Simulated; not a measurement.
GdPd3 under changes of volume

One of the cells (16.979 Å³/atom); the others are scaled copies at fixed shape and fractional positions:

```
Gd Pd
1.0
     4.08000    0.00000    0.00000
     0.00000    4.08000    0.00000
     0.00000    0.00000    4.08000
Gd Pd
1 3
Direct
  0.00000 0.00000 0.00000
  0.50000 0.50000 0.00000
  0.50000 0.00000 0.50000
  0.00000 0.50000 0.50000
```

- Program: an electronic-structure code
- Functional: PBE
- Potentials or basis: built-in PAW
- Cutoff: 420 eV (not typed: the program's choice for these potentials)
- k mesh: 7 × 7 × 7
- Occupations: fermi-dirac, width 0.05 eV
- Spin: collinear spin, ferromagnetic start
- Starting moments: [7.0, 0.0, 0.0, 0.0] μB

```csv
volume (Å³/atom),energy over the lowest point (meV/atom),pressure (GPa)
15.961,?,?
16.300,60.08,13.8
16.640,34.81,10.1
16.979,16.92,6.8
17.319,5.61,3.9
17.659,0.18,1.3
17.998,0.00,-1.1
```

Q: What does the run at 15.961 Å³/atom give?

A: Energy over the lowest point 93.62 meV/atom; pressure 17.9 GPa.

Worked out: A Birch-Murnaghan fit of order 3 (a polynomial in V^(-2/3)) to the other rows has its minimum at 17.84 Å³/atom with B0 = V·E''(V) = 123 GPa and B' = 4.9. It gives 93.53 meV/atom at 15.961 Å³/atom, against the run's 93.62, and -dE/dV = 17.9 GPa, against 17.9.

Energies are extrapolated to zero smearing.

Caveats: without U or exact exchange the f levels are misplaced, which can shift volumes.

Time and hardware: 7 timed runs behind this (PBE single point; inputs of 4 atoms) took 6.9 to 8.2 s of wall time each (median 7.2 s), on 2 threads of Arm Neoverse V1. Launch command: `dft run input.yaml --threads 2 --pin off --max-ram 5120MiB --backend cpu --events-out ev --progress --plain --runs-dir out`. The hosts were shared, and the program was a development build.
